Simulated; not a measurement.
# AlAs with Fe replacing Al: field gradients at two levels of theory

Cell: a supercell of AlAs (zinc blende type, F-43m) built from a structure deposited in the COD, with the ions relaxed around the defect (PBE).

```yaml
crystal:
  lattice:
    - [0.00000, 8.49120, 8.49120]
    - [8.49120, 0.00000, 8.49120]
    - [8.49120, 8.49120, 0.00000]
  atoms:
    - { symbol: Fe, position: [0.00000, 0.00000, 0.00000] }
    - { symbol: Al, position: [0.00152, 0.00152, 0.32978] }
    - { symbol: Al, position: [0.00152, 0.00152, 0.66718] }
    - { symbol: Al, position: [0.00152, 0.32978, 0.00152] }
    - { symbol: Al, position: [0.00091, 0.33303, 0.33303] }
    - { symbol: Al, position: [0.00152, 0.32978, 0.66718] }
    - { symbol: Al, position: [0.00152, 0.66718, 0.00152] }
    - { symbol: Al, position: [0.00152, 0.66718, 0.32978] }
    - { symbol: Al, position: [0.00058, 0.66647, 0.66647] }
    - { symbol: Al, position: [0.32978, 0.00152, 0.00152] }
    - { symbol: Al, position: [0.33303, 0.00091, 0.33303] }
    - { symbol: Al, position: [0.32978, 0.00152, 0.66718] }
    - { symbol: Al, position: [0.33303, 0.33303, 0.00091] }
    - { symbol: Al, position: [0.33303, 0.33303, 0.33303] }
    - { symbol: Al, position: [0.33281, 0.33281, 0.66719] }
    - { symbol: Al, position: [0.32978, 0.66718, 0.00152] }
    - { symbol: Al, position: [0.33281, 0.66719, 0.33281] }
    - { symbol: Al, position: [0.33281, 0.66719, 0.66719] }
    - { symbol: Al, position: [0.66718, 0.00152, 0.00152] }
    - { symbol: Al, position: [0.66718, 0.00152, 0.32978] }
    - { symbol: Al, position: [0.66647, 0.00058, 0.66647] }
    - { symbol: Al, position: [0.66718, 0.32978, 0.00152] }
    - { symbol: Al, position: [0.66719, 0.33281, 0.33281] }
    - { symbol: Al, position: [0.66719, 0.33281, 0.66719] }
    - { symbol: Al, position: [0.66647, 0.66647, 0.00058] }
    - { symbol: Al, position: [0.66719, 0.66719, 0.33281] }
    - { symbol: Al, position: [0.66647, 0.66647, 0.66647] }
    - { symbol: As, position: [0.08172, 0.08172, 0.08172] }
    - { symbol: As, position: [0.08294, 0.08294, 0.41706] }
    - { symbol: As, position: [0.08172, 0.08172, 0.75485] }
    - { symbol: As, position: [0.08294, 0.41706, 0.08294] }
    - { symbol: As, position: [0.08294, 0.41706, 0.41706] }
    - { symbol: As, position: [0.08267, 0.41624, 0.75054] }
    - { symbol: As, position: [0.08172, 0.75485, 0.08172] }
    - { symbol: As, position: [0.08267, 0.75054, 0.41624] }
    - { symbol: As, position: [0.08267, 0.75054, 0.75054] }
    - { symbol: As, position: [0.41706, 0.08294, 0.08294] }
    - { symbol: As, position: [0.41706, 0.08294, 0.41706] }
    - { symbol: As, position: [0.41624, 0.08267, 0.75054] }
    - { symbol: As, position: [0.41706, 0.41706, 0.08294] }
    - { symbol: As, position: [0.41662, 0.41662, 0.41662] }
    - { symbol: As, position: [0.41662, 0.41662, 0.75014] }
    - { symbol: As, position: [0.41624, 0.75054, 0.08267] }
    - { symbol: As, position: [0.41662, 0.75014, 0.41662] }
    - { symbol: As, position: [0.41624, 0.75054, 0.75054] }
    - { symbol: As, position: [0.75485, 0.08172, 0.08172] }
    - { symbol: As, position: [0.75054, 0.08267, 0.41624] }
    - { symbol: As, position: [0.75054, 0.08267, 0.75054] }
    - { symbol: As, position: [0.75054, 0.41624, 0.08267] }
    - { symbol: As, position: [0.75014, 0.41662, 0.41662] }
    - { symbol: As, position: [0.75054, 0.41624, 0.75054] }
    - { symbol: As, position: [0.75054, 0.75054, 0.08267] }
    - { symbol: As, position: [0.75054, 0.75054, 0.41624] }
    - { symbol: As, position: [0.75000, 0.75000, 0.75000] }
```

Sites (sets of like atoms) are named by element and the number of their first atom in this list.

First run. Method: Kohn–Sham DFT, PBE, plane waves and PAW, scalar-relativistic, collinear spin, 420 eV cutoff, Γ-centred 2×2×2 k-points, Fermi–Dirac smearing 0.01 eV, cell charge -1. Start moments as typed (μB): 4 on each Fe, none on the rest.

| site | atom | V_zz (10²¹ V/m²) | η | m (μB) |
| --- | --- | --- | --- | --- |
| Fe | 1 | 0.00 | – | 2.96 |
| Al2 | 2 | -0.58 | 0.26 | 0.01 |
| Al4 | 4 | -0.58 | 0.26 | 0.01 |
| Al5 | 5 | 0.14 | 0.00 | 0.00 |
| Al9 | 9 | 0.091 | 0.00 | 0.00 |
| Al15 | 15 | 0.13 | 0.93 | 0.00 |
| As28 | 28 | -6.25 | 0.00 | 0.03 |
| As29 | 29 | 0.51 | 0.69 | 0.01 |
| As31 | 31 | 0.51 | 0.69 | 0.01 |
| As33 | 33 | 0.40 | 0.87 | 0.00 |
| As35 | 35 | 0.40 | 0.87 | 0.00 |
| As41 | 41 | -0.018 | 0.00 | 0.00 |

Second run. The same atoms and settings, except that a Hubbard term is added (U = 4.0 eV on Fe d).

**Question.** Given the first result, estimate the second.

**Answer.** 

```csv
site,atom,V_zz,η,change of V_zz,m (μB)
Fe,1,18.34,0.00,+18.34,3.29
Al2,2,-0.67,0.26,-0.09,0.00
Al4,4,-0.56,0.26,+0.02,0.01
Al5,5,0.15,0.10,+0.01,0.00
Al9,9,0.098,0.03,+0.01,0.00
Al15,15,0.12,0.89,-0.01,0.00
As28,28,-7.45,0.02,-1.20,0.01
As29,29,-0.89,0.69,–,0.01
As31,31,0.53,0.95,+0.02,0.01
As33,33,0.40,0.76,0.00,0.00
As35,35,0.43,0.98,+0.03,0.00
As41,41,-0.035,0.13,-0.02,0.00
```

The largest change of V_zz along a kept axis is on Fe, from 0.00 to 18.34. In per cent, |V_zz| changes by +19 on As (all sites that start above 2). Where |V_zz| stays above 0.1 and the axes keep their order, η moves most on As31, from 0.69 to 0.95. On As29 the largest principal value lies along another axis in the second run, so the two V_zz can't be compared directly. Sites with |V_zz| of 0.02 or less aren't listed. Isomer shifts (Fe against α-Fe, from the density at the nucleus and a line fitted to measured compounds for each functional; the lines scatter by about 0.1 mm/s, so smaller changes between functionals mean little): Fe 0.34 → 0.25 mm/s. The first run finds no gap above 0.1 eV, the second does.

The defect repeats with the cell of 54 atoms, so it feels its images: sites between two images don't show the values beside a lone defect, and zeros or small values of η there can come from the images' arrangement. A uniform background compensates the cell's charge.
For the first run: The relaxation keeps the site symmetry -43m of the start, so the impurity can't leave its site; a distortion that would localise the partly filled state isn't explored. The defect cell has no gap above 0.1 eV on its mesh, so the values can hang on the smearing and the k-mesh.
For the second run: The relaxation keeps the site symmetry -43m of the start, so the impurity can't leave its site; a start off the site could end lower. The electronic state that the run reached has lower symmetry than the atoms (orbital or charge order), so like atoms can differ and cubic sites can carry a gradient. With these PAW files V_zz is typically within 2 to 3 % of all-electron values, but misses above 10 % occur on Fe.

Run times: of two timed runs behind this (inputs of 54 atoms), the shorter took 4.4 min of wall time and the longer 19 min, on 4 threads of Arm Neoverse V1. Launch command: `dft run input.yaml --threads 4 --pin off --max-ram 10240MiB --backend cpu --events-out ev --progress --plain --runs-dir out`. The hosts were shared, and the program was a development build.
